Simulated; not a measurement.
A run on VPO5

```yaml
crystal:
  lattice:
    - [7.57808362, 0.0, 0.0]
    - [0.0, 6.16315276, 0.0]
    - [0.0, 0.0, 7.07198742]
  atoms:
    - { symbol: V, position: [0.67085028, 0.25, 0.73422737] }
    - { symbol: V, position: [0.82914972, 0.75, 0.23422737] }
    - { symbol: V, position: [0.17085028, 0.25, 0.76577263] }
    - { symbol: V, position: [0.32914972, 0.75, 0.26577263] }
    - { symbol: P, position: [0.61976571, 0.75, 0.61989461] }
    - { symbol: P, position: [0.88023429, 0.25, 0.11989461] }
    - { symbol: P, position: [0.11976571, 0.75, 0.88010539] }
    - { symbol: P, position: [0.38023429, 0.25, 0.38010539] }
    - { symbol: O, position: [0.54917056, 0.25, 0.49698642] }
    - { symbol: O, position: [0.62550817, 0.55095508, 0.74726897] }
    - { symbol: O, position: [0.62550817, 0.94904492, 0.74726897] }
    - { symbol: O, position: [0.63068669, 0.75, 0.15818088] }
    - { symbol: O, position: [0.71587218, 0.25, 0.99042895] }
    - { symbol: O, position: [0.78412782, 0.75, 0.49042895] }
    - { symbol: O, position: [0.86931331, 0.25, 0.65818088] }
    - { symbol: O, position: [0.87449183, 0.05095508, 0.24726897] }
    - { symbol: O, position: [0.87449183, 0.44904492, 0.24726897] }
    - { symbol: O, position: [0.95082944, 0.75, 0.99698642] }
    - { symbol: O, position: [0.04917056, 0.25, 0.00301358] }
    - { symbol: O, position: [0.12550817, 0.55095508, 0.75273103] }
    - { symbol: O, position: [0.12550817, 0.94904492, 0.75273103] }
    - { symbol: O, position: [0.13068669, 0.75, 0.34181912] }
    - { symbol: O, position: [0.45082944, 0.75, 0.50301358] }
    - { symbol: O, position: [0.28412782, 0.75, 0.00957105] }
    - { symbol: O, position: [0.36931331, 0.25, 0.84181912] }
    - { symbol: O, position: [0.37449183, 0.05095508, 0.25273103] }
    - { symbol: O, position: [0.37449183, 0.44904492, 0.25273103] }
    - { symbol: O, position: [0.21587218, 0.25, 0.50957105] }
kpoints:
  mp_grid: { grid: [3, 4, 3] }
scf:
  occupations: { method: fermi_dirac, width: 0.02 }
  max_iter: 50
hamiltonian:
  xc: pbe
  pseudopotentials: { kind: paw }
output:
  forces: true
  stress: true
  populations: true
  efg:
    quadrupole_moments_barn: { V: -0.052, O: -0.02558 }
    contact_densities: true
basis:
  ecutrho_ratio: 0
```

```sh
dft run input.yaml --threads 1 --pin off --max-ram 2560MiB --backend cpu --events-out ev --progress --plain --runs-dir out
```

(1) What happens when this input is run?

Answers

(1) The program refused the input. The input holds a density cutoff far too low. The program says:

```
Error: invalid value for `basis.ecutrho_ratio`: must be in [1, 1024]; got 0
```

Against a sound input the change was `basis.ecutrho_ratio`: not typed → 0; `scf.max_iter`: not typed → 50.

With the sound settings the run converges and gives V_zz (10²¹ V/m²) V -1.55 (η 0.93), P 1.37 (η 0.72), O9 9.70 (η 0.09), O10 9.73 (η 0.29), O12 -1.44 (η 0.44), O13 8.99 (η 0.08); a site carries the number of its first atom in the input. At this cell the PBE pressure is 6 GPa, so with PBE the cell would grow if it were relaxed. The entry's cell may itself be off. The largest force is 0.7 eV/Å, so the atoms aren't at the calculated equilibrium and relaxing them would move these values.
